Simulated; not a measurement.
TiAg under changes of volume

One of the cells (17.144 Å³/atom); the others are scaled copies at fixed shape and fractional positions:

```
Ag Ti
1.0
     2.90381    0.00000    0.00000
     0.00000    2.90381    0.00000
     0.00000    0.00000    8.13270
Ag Ti
2 2
Direct
  0.50000 0.00000 0.62675
  0.00000 0.50000 0.37325
  0.50000 0.00000 0.11651
  0.00000 0.50000 0.88349
```

The cell comes from a database or a generator and needn't be the stable form of this composition.

* Program: an electronic-structure code
* Functional: LDA
* Potentials or basis: built-in PAW
* Cutoff: 420 eV (not typed: the program's choice for these potentials)
* k mesh: 9 × 9 × 4
* Occupations: fermi-dirac, width 0.05 eV
* Spin: no spin polarisation

```csv
volume (Å³/atom),energy over the lowest point (meV/atom),pressure (GPa),largest force (eV/Å)
16.115,0.00,-0.9,0.028
16.458,4.89,-3.6,0.058
16.801,15.17,-5.9,0.105
17.144,?,?,?
17.487,49.49,-9.9,0.195
17.830,72.49,-11.5,0.238
18.173,98.80,-13.0,0.280
```

Task: What does the run at 17.144 Å³/atom give?

Result: Energy over the lowest point 30.22 meV/atom; pressure -8.0 GPa; largest force 0.150 eV/Å.

Worked out: A Birch-Murnaghan fit of order 3 (a polynomial in V^(-2/3)) to the other rows has its minimum at 16.01 Å³/atom, just outside them, with B0 = V·E''(V) = 138 GPa and B' = 4.7 at fixed shape and positions, which overstates the stiffness. It gives 30.22 meV/atom at 17.144 Å³/atom, against the run's 30.22, and -dE/dV = -8.1 GPa, against -8.0.

Energies are extrapolated to zero smearing.

Caveats: the PAW data sets come from PBE, with cores solved anew for the run's functional, which leaves a small shift of forces and pressure.

Run times: 7 timed runs behind this (LDA single point; inputs of 4 atoms) took 2.2 to 3.7 s of wall time each (median 2.5 s), on 2 threads of Arm Neoverse V2. Launch command: `dft run input.yaml --threads 2 --pin off --max-ram 5632MiB --backend cpu --events-out ev --progress --plain --runs-dir out`. The hosts were shared, so the times are rough. The program was a development build.
